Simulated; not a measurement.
Input file:

```yaml
crystal:
  lattice:
    - [3.98, 0.0, 0.0]
    - [0.0, 3.98, 0.0]
    - [0.0, 0.0, 3.98]
  atoms:
    - { symbol: Cu, position: [0.0, 0.0, 0.0] }
    - { symbol: Au, position: [0.0183015075, 0.5195125628, 0.5265477387] }
    - { symbol: Au, position: [0.5, 0.0, 0.5] }
    - { symbol: Au, position: [0.5, 0.5, 0.0] }
basis:
  ecutwfc: 420
kpoints:
  mp_grid: { grid: [10, 10, 10] }
hamiltonian:
  xc: pbe
scf:
  occupations: { method: gaussian, width: 0.1 }
output:
  forces: true
  stress: true
  eigenvalues: true
```

Launched with
```bash
dft run input.yaml --threads 1 --pin off --max-ram 1331MiB --backend cpu --events-out ev --progress --plain --runs-dir out
```

The calculation used DFT PBE, scalar-relativistic, plane waves, PAW.

From the run's log, abridged:

```
Pseudopotentials: kind: paw
Pseudopotential: Cu, paw, valence charge 19, recommended cutoff 420 eV (normal)
Pseudopotential: Au, paw, valence charge 19, recommended cutoff 420 eV (normal)
Functional definition: PBE
Crystal: 4 atoms, lattice volume = 63.045 Å³
Basis set: ecut = 420 eV, 1237 PW (Γ), exchange–correlation on 54×54×54 points (8 copies of the dense FFT grid, shifted against one another)
Bands: 46, of which v1, the nominal top of the filled ones, is band 38 counted from 1 (37 counted from 0)
Symmetry: 1 space group operations
Space group: P1 (ITA 1), of the structure as read, at distance tolerance 4.0e-5 Å
k-points: 504 of 1000 (time reversal used)
Initial density: superposition of atomic densities (neutral atoms: chi_scale 0, normalization atom), corrected by the library's trained network
Initial wavefunctions: pseudopotential atomic-orbital guess
Functional: x = pbe(κ = 0.804, μ = 0.21951497), c = pbe(β = 0.06672455)
SCF iter   1: F=—  HF=-46073.067997 eV  |F-HF|=—  |Δ(HF+E_count)|=         —  Δρ=2.39e-3  dr2=1.91e-3  ethr=1.77e-3  ⟨swp⟩=5.8  Hψ=76161  notcnv=0  defer=461
SCF iter   2: F=—  HF=-46073.069920 eV  |F-HF|=—  |Δ(HF+E_count)|=   1.92e-3  Δρ=1.07e-3  dr2=3.02e-4  ethr=2.51e-6  ⟨swp⟩=2.0  Hψ=42643  notcnv=0  defer=537
SCF iter   3: F=—  HF=-46073.070178 eV  |F-HF|=—  |Δ(HF+E_count)|=   2.58e-4  Δρ=4.91e-4  dr2=1.14e-4  ethr=3.98e-7  ⟨swp⟩=2.0  Hψ=32807  notcnv=0  defer=537
SCF iter   4: F=—  HF=-46073.070191 eV  |F-HF|=—  |Δ(HF+E_count)|=   1.27e-5  Δρ=8.64e-5  dr2=4.16e-6  ethr=1.50e-7  ⟨swp⟩=2.0  Hψ=24834  notcnv=0  defer=537
SCF iter   5: F=—  HF=-46073.070182 eV  |F-HF|=—  |Δ(HF+E_count)|=   8.36e-6  Δρ=2.68e-5  dr2=3.41e-7  ethr=5.47e-9  ⟨swp⟩=2.5  Hψ=36917  notcnv=0  defer=537
SCF iter   6: F=-46073.070182 eV  HF=-46073.070182 eV  |F-HF|=3.08e-8  |Δ(HF+E_count)|=   7.28e-8  Δρ=6.13e-6  dr2=2.42e-8  ethr=1.32e-10  ⟨swp⟩=8.5  Hψ=94995  notcnv=0
SCF 1 converged in 6 iterations: F = -46073.070182 eV  dr2 = 2.42e-8
SCF converged after 6 iterations
Free energy (F): -46073.070182 eV
Harris-Foulkes:  -46073.070182 eV  (|F-HF|=3.08e-8)
Internal energy: -46073.061982 eV  (E = F + TS)
E sigma→0 (E₀):  -46073.066082 eV
Entropy (-TS):   -0.008201 eV (-2.050 meV/atom)
Fermi energy:    19.997862 eV
--- Per-component energies (eV) ---
  E_band       = -960.440502
  E_kinetic    = 2115.892924
  E_local      = -9354.100237  (includes V_loc(G=0)·N_el)
  E_nonlocal   = 618.674431
  E_hartree    = 4074.525784
  E_xc         = -774.170330
  E_vxc        = -942.153593  (∫ρ·V_xc dr)
  E_paw        = -30788.998981  (= ΣΔE_a)
  E_vpaw       = -1547.819161  (= ΣTr[D̂ρ^β])
  E_aug_tail   = 0.004620  (compensation charges beyond the density's cutoff)
  E_ewald      = -11964.890193
  E_smearing   = -0.008201  (= −TS)
--- Forces (eV/Å), atoms counted from 1 ---
  atom   1  Cu    -0.06155948     0.19154652     0.25206506
  atom   2  Au    -0.91879808    -0.58463252    -0.79756851
  atom   3  Au     0.48133189     0.51042824    -0.15612148
  atom   4  Au     0.49901664    -0.11732102     0.70165721
--- Stress (GPa, compression-positive) ---
        9.514057       0.323609       0.454727
        0.323609       8.943040       0.012174
        0.454727       0.012174       9.064593
  P = ⅓ Tr σ = 9.1739 GPa (91.739 kbar)
--- Band table (eV; the first three rows and the last of 504) ---
  k-point 0: bands = ["-92.0522", "-85.7107", "-85.6929", "-85.6897", "-49.4499", "-49.4465", "-49.4453", "-37.2764", "-37.2614", "-37.2535", "-37.1269", "-37.1221", "-37.1173", "-37.0590", "-37.0565", "-37.0559", "10.0375", "12.4624", "13.2722", "13.2890", "13.3144", "13.4033", "13.4159", "15.7978", "15.8159", "15.8812", "17.0762", "17.1037", "18.0216", "18.3182", "18.3247", "18.3818", "18.4420", "18.4467", "18.5325", "18.5365", "18.5401", "21.0001", "21.0365", "21.0592", "25.9492", "25.9724", "26.7482", "29.7895", "29.8003", "29.8873"]
  k-point 1: bands = ["-92.0523", "-85.7104", "-85.6932", "-85.6897", "-49.4499", "-49.4465", "-49.4453", "-37.2735", "-37.2583", "-37.2499", "-37.1284", "-37.1227", "-37.1171", "-37.0633", "-37.0593", "-37.0574", "10.1561", "12.5334", "13.3109", "13.3432", "13.3741", "13.4291", "13.5002", "15.7685", "15.8229", "15.8806", "17.0040", "17.1044", "17.9129", "18.0656", "18.1042", "18.2804", "18.3099", "18.3907", "18.4486", "18.4728", "18.5377", "20.3087", "21.4708", "21.4912", "25.9362", "26.2060", "27.2680", "29.7794", "29.8229", "29.9058"]
  k-point 2: bands = ["-92.0522", "-85.7093", "-85.6941", "-85.6899", "-49.4499", "-49.4465", "-49.4453", "-37.2659", "-37.2499", "-37.2387", "-37.1322", "-37.1247", "-37.1167", "-37.0769", "-37.0649", "-37.0616", "10.5035", "12.7333", "13.4050", "13.4705", "13.5222", "13.5566", "13.7561", "15.6421", "15.8466", "15.8966", "16.7571", "17.1206", "17.3561", "17.4040", "17.7023", "18.1333", "18.2305", "18.2451", "18.2667", "18.4486", "18.5379", "18.9191", "22.4521", "22.4719", "25.8556", "25.9650", "29.0630", "29.4811", "29.4860", "29.8995"]
  k-point 503: bands = ["-92.0522", "-85.7009", "-85.6981", "-85.6942", "-49.4500", "-49.4466", "-49.4454", "-37.3458", "-37.2287", "-37.2240", "-37.2182", "-37.0851", "-37.0843", "-37.0527", "-37.0514", "-37.0493", "12.6928", "12.7418", "12.7689", "12.7898", "14.9125", "14.9835", "15.0077", "15.7265", "15.7859", "15.8241", "16.3056", "16.3262", "18.0036", "18.0407", "18.0927", "18.3173", "18.3297", "18.3378", "18.3566", "18.3742", "18.9106", "18.9389", "18.9527", "19.0350", "22.9845", "23.0317", "23.0521", "24.1506", "34.7503", "35.0796"]
```

The calculation finished and met its thresholds.

Spin–orbit coupling is left out, which can shift energies with elements as heavy as these.

Cost: the PBE single point behind this (4 atoms in its input) took 84 s of wall time on one thread (processor not recorded). The program was a development build.
